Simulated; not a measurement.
## Smearing entropy term from LDA to r2SCAN

All results are calculated. Kohn-Sham gap and band edges on the k mesh of a periodic cell at fixed atoms; k points in fractions of the reciprocal cell vectors; the gap counts as zero where a band crosses the Fermi level or it is under half the smearing width; plane waves with PAW datasets, Gamma-centred k mesh.

Settings of every row: dispersion none; spin none; occupations gaussian; smearing width 0.1 eV.

Limits: cells from prototypes or lists of computed structures, which needn't be the stable phases (Sn).

Limits of some rows: no spin polarisation, a magnetic state may lie lower (CoSn2); the entry's cell lengths or inner coordinates differ somewhat from later room-temperature determinations (SnAu).

Each row is one system, at the same atoms, with functional LDA and with r2SCAN. The wave cutoff is 420 eV in the first and 500 eV in the second. The rows are a selection: systems with far-off first values are left out.

| row | formula | space group | atoms in the cell | V (Å³/atom) | k mesh | LDA (meV/atom) | r2SCAN (meV/atom) |
| --- | --- | --- | --- | --- | --- | --- | --- |
| 1 | CoSn₂ | I4/mcm (140) | 6 | 18.42 | 8x8x8 | -2.94 | -2.50 |
| 2 | Sn | I4/mmm (139) | 1 | 26.69 | 16x16x16 | -2.47 | ? |
| 3 | SnPt | P6_3/mmc (194) | 4 | 20.89 | 12x12x8 | -2.05 | -1.80 |
| 4 | SnAu | P6_3/mmc (194) | 4 | 22.21 | 12x12x8 | -1.78 | -1.78 |
| 5 | Sn₄Pd | Ccce (68) | 10 | 24.92 | 6x6x6 | -1.70 | -1.53 |
| 6 | SnPt₃ | Pm-3m (221) | 4 | 16.74 | 10x10x10 | -1.45 | -1.41 |

Question: what smearing entropy term should Sn (row 2) have with r2SCAN?

Worked estimate. Take the shift, the second value less the first: 0.44, 0.25, 0.00, 0.17, 0.04 meV/atom in the shown rows, 0.18 meV/atom in the mean. It follows the first value, whose mean is -1.984 meV/atom: the sums about the means are S_xx = 1.326 and S_xy = -0.3675, so the slope is -0.277, and the standard deviation about this line is 0.09 meV/atom (about the mean alone 0.18). For the withheld row the shift is 0.18 − 0.277 × (-2.47 + 1.984) = 0.31 meV/atom, which gives -2.47 + 0.31 = -2.16 meV/atom.

The calculation gave -2.27 meV/atom, a shift of 0.20. The estimate is 0.11 meV/atom too high, within two standard deviations; taking the first value unchanged would miss by 0.20 meV/atom.

Wall times: LDA single point (6 runs), 13 s to 3.8 min each; r2SCAN single point (6 runs), 36 s to 6 min each. They ran on 1 to 2 threads of various Arm Neoverse and Intel Xeon processors (where recorded). Launch command of the longest: `dft run input.yaml --threads 2 --pin off --max-ram 5120MiB --backend cpu --events-out ev --progress --plain --runs-dir out`. The times give a sense of scale, and aren't a controlled comparison. Some hosts were shared, so the times are rough. The program was a development build.
